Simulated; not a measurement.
# Band structure of Co

```
Co
1.0
     2.51900    0.00000    0.00000
    -1.25950    2.18152    0.00000
     0.00000    0.00000    4.09100
Co
2
Cartesian
  0.0000 1.4543 1.0228
  1.2595 0.7272 3.0682
```

Atoms are numbered in the order listed.

The geometry is COD entry 9011615, unchecked; take it as a test cell. It differs from other determinations.

The program flagged that states of this open shell with less symmetry than the crystal's exist; other states may lie lower.

Method: DFT, r2SCAN, all-electron LAPW, scalar-relativistic.

Sampling and basis: a Γ-centred 19×19×10 k mesh, Fermi–Dirac smearing of 0.05 eV, basis error target 0.5 meV/atom, spin-polarised from start moments Co1 2, Co2 2 μB, ending with a cell moment of 3.57 μB.

Points in fractions of the reciprocal vectors of this cell: Γ (0, 0, 0), M (0.5, 0, 0), K (0.333, 0.333, 0), A (0, 0, 0.5), L (0.5, 0, 0.5), H (0.333, 0.333, 0.5). The path joins them by straight lines in the order Γ–M–K–Γ–A–L–H–A–L; legs that retrace an earlier one aren't tabulated. Energies are in eV from the Fermi level.

Task: Is there a gap?

Result: none: bands cross the Fermi level, a metal.

Task: List the levels between -20 and 6.5 eV at the symmetry points.

Result: 
Γ spin-up: -9.25, -5.68, -3.40, -3.37 (×2), -3.09 (×2), -2.79 (×2), -1.77 (×2), -0.36, 5.72
Γ spin-down: -9.89, -4.50, -0.96, -0.92, -0.82 (×2), -0.45 (×2), 0.06 (×2), 1.28 (×2)
M spin-up: -5.38, -5.29, -5.13, -3.55, -3.31, -3.06, -2.96, -1.60, -1.57, -1.46, 0.72, 2.79
M spin-down: -4.24, -3.67, -3.29, -2.36, -1.00, -0.91, -0.59, 1.37, 1.53, 1.54, 2.49, 4.13
K spin-up: -4.99, -4.53 (×2), -4.25, -3.63 (×2), -2.73, -1.81 (×2), -1.77, 4.03, 4.87 (×2)
K spin-down: -3.11 (×2), -2.95, -2.91, -1.30 (×2), -0.25, 1.04 (×2), 1.28, 5.06, 5.89 (×2)
A spin-up: -7.03 (×2), -3.61 (×2), -3.44 (×4), -2.06 (×4)
A spin-down: -7.49 (×2), -1.59 (×2), -0.87 (×4), 0.93 (×4)
L spin-up: -5.57 (×2), -4.46 (×2), -2.66 (×2), -1.87 (×2), -1.51 (×2), 1.28 (×2)
L spin-down: -4.16 (×2), -2.42 (×2), -0.08 (×2), 0.15 (×2), 1.47 (×2), 2.05 (×2)
H spin-up: -4.53 (×2), -4.36 (×2), -3.62 (×2), -2.73 (×2), -1.67 (×2), 5.35 (×2)
H spin-down: -2.72 (×2), -2.53 (×2), -1.94 (×2), -0.02 (×2), 1.23 (×2), 6.07 (×2)

The run behind this (2 atoms in its input) took 2.4 min of wall time on one thread (processor not recorded). The command was `dft run input.yaml --threads 1 --pin off --max-ram 3072MiB --backend cpu --events-out ev --progress --plain --runs-dir out`. The program was a development build.
